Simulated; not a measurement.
Runs of the program on Pb. It takes space group P6_3/mmc (No. 194, hexagonal). Conventional cell: a = 3.480 Å, b = 3.480 Å, c = 5.590 Å, α = 90.00°, β = 90.00°, γ = 120.00°. Around Pb (site symmetry -6m2) lie 12 Pb at 3.44 to 3.48 Å. This isn't the form of Pb at room conditions, which is fcc.

| task | level | spin | cell | k mesh | cutoff (eV) | points for each segment of the path | gap on the mesh (eV) | pressure (GPa) | relaxed volume (Å³/atom) |
| --- | --- | --- | --- | --- | --- | --- | --- | --- | --- |
| relaxation of cell and atoms | B3LYP | off | relaxed | 5 × 5 × 3 | 420 | - | none | 0.0 | 33.81 |
| relaxation of cell and atoms | PBE0 | off | relaxed | 5 × 5 × 3 | 420 | - | none | 0.0 | 31.07 |
| band structure | HSE03 | off | as given | 5 × 5 × 3 | 420 | 4 | none | 3.3 | - |
| single point | PBE0 | SOC, no magnetisation | as given | 4 × 4 × 2 | 420 | - | none | -0.1 | - |
| single point | PBEsol0 | off | as given | 5 × 5 × 3 | 420 | - | none | (b) | - |
| single point | HSE06 | SOC, no magnetisation | as given | 4 × 4 × 2 | 420 | - | none | 0.3 | - |
| relaxation of cell and atoms | PBEsol0 | off | relaxed | 5 × 5 × 3 | 420 | - | none | 0.0 | (a) |
| single point | r2SCAN0 | off | as given | 5 × 5 × 3 | 500 | - | none | 2.8 | - |
| single point | r2SCAN50 | off | as given | 5 × 5 × 3 | 500 | - | none | 2.1 | - |
| single point | PBE0 | off | as given | 5 × 5 × 3 | 420 | - | none | 2.9 | - |
| relaxation of cell and atoms | HSE06 | off | relaxed | 5 × 5 × 3 | 420 | - | none | 0.0 | 31.22 |
| relaxation of cell and atoms | HSEsol | off | relaxed | 5 × 5 × 3 | 420 | - | none | 0.0 | 29.93 |

Alike in all rows: potentials or basis built-in PAW; smearing fermi-dirac 0.05 eV; the mesh is coarse, so values aren't converged.

Fill in the values left out.

(a) 30.00; (b) 1.2.

Caveats: all runs use coarse meshes; the PAW data sets come from PBE, with cores solved anew for the run's functional, which leaves a small shift of forces and pressure; the thresholds are loose for stress (some runs); the plane-wave basis is chosen anew once the cell has moved, so the energies of steps on either side of that aren't comparable (some runs); the volume moved by over 15 % (some runs); the volume moved by +15 % from the deposited cell, more than functionals usually miss (some runs); spin-orbit coupling is left out, which moves the levels of the heavy elements (some runs).

A k mesh can miss the band edges, and rows without SOC leave out spin-orbit coupling on Pb.

A gap of «none» marks a metal or a gap under the smearing width.

Cost: 12 timed runs behind this (inputs of 2 atoms) took 8.8 s to 1.9 min of wall time each (median 36 s), on 2 threads of various AMD EPYC, Arm Neoverse and Intel Xeon processors, plus one NVIDIA H100 GPU for 10 of the runs. For example: PBEsol0 single point, 8.8 s on one NVIDIA H100 GPU, with 2 threads; r2SCAN50 single point, 16 s on one NVIDIA H100 GPU, with 2 threads; PBEsol0 cell relaxation, 25 s on one NVIDIA H100 GPU, with 2 threads; HSE06 single point with spin-orbit coupling, 52 s on one NVIDIA H100 GPU, with 2 threads; HSEsol cell relaxation, 91 s on one NVIDIA H100 GPU, with 2 threads; B3LYP cell relaxation, 1.9 min on one NVIDIA H100 GPU, with 2 threads. This isn't a like-for-like benchmark. The hosts were shared, and the program was a development build.
